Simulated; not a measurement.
## Point defect: Mn on a Li site in LiF

The calculation used DFT PBE, scalar-relativistic, plane waves, PAW. Run with 420 eV cutoff, 2×2×2 k-mesh, shifted by half a step, Gaussian smearing of 0.01 eV, collinear spin.

Host crystal, relaxed:

```yaml
crystal:
  lattice:
    - [0.00000, 2.03409, 2.03409]
    - [2.03409, 0.00000, 2.03409]
    - [2.03409, 2.03409, 0.00000]
  atoms:
    - { symbol: Li, position: [0.00000, 0.00000, 0.00000] }
    - { symbol: F, position: [0.50000, 0.50000, 0.50000] }
```

Supercell of 32 atoms, rows in host cell vectors: 1 -3 1; -3 1 1; 1 1 -3. Atoms relax at the host's cell, keeping the symmetry that the supercell leaves at the site. The cell is small, so energies carry finite-size errors of tenths of an eV. The host's Kohn–Sham gap is 8.83 eV. Atoms are taken from and returned to the elements' standard states. Charged cells are corrected for image charges with the computed static dielectric tensor (mean 11.1) and aligned with the host's potential at far atoms (alignment terms reach 0.87 eV; the program doubts the alignment in some charges, where it is up to 0.87 eV). No band-filling term is added, and the Fermi level counts from the host's valence band top.

Defect: Mn on a Li site set at (0.000, 0.000, 0.000) of the host cell. Before relaxation its nearest neighbours are 6 F at 2.03 Å.

```json
{"charge": "+1", "E_f at the valence band top (eV)": "-0.63", "over the neutral state (eV)": "-7.17", "moment (μB)": "5.00", "largest move (Å)": "0.10", "atoms near the site": "6 F at 2.09 Å"}
{"charge": "0", "E_f at the valence band top (eV)": "6.54", "over the neutral state (eV)": "0.00", "moment (μB)": "4.14", "largest move (Å)": "0.16", "atoms near the site": "6 F at 2.19 Å"}
{"charge": "-1", "E_f at the valence band top (eV)": "14.50", "over the neutral state (eV)": "7.96", "moment (μB)": "5.00", "largest move (Å)": "0.27", "atoms near the site": "6 F at 2.30 Å"}
```

Among the charges computed the stable one is +1 at the valence band top, changing to 0 at 7.17 eV, changing to -1 at 7.96 eV. In charge 0, -1 the cell has partly filled bands: a level of the defect may be part filled, the carrier may sit in the host's bands, or levels may cross between the k points, so transitions that involve it are doubtful. Fractional moments come from partly filled bands of the small cell.

Cost: 4 runs of about 1.2 core-minutes in all, on AMD EPYC 9R45 (Zen 5) (shared hosts).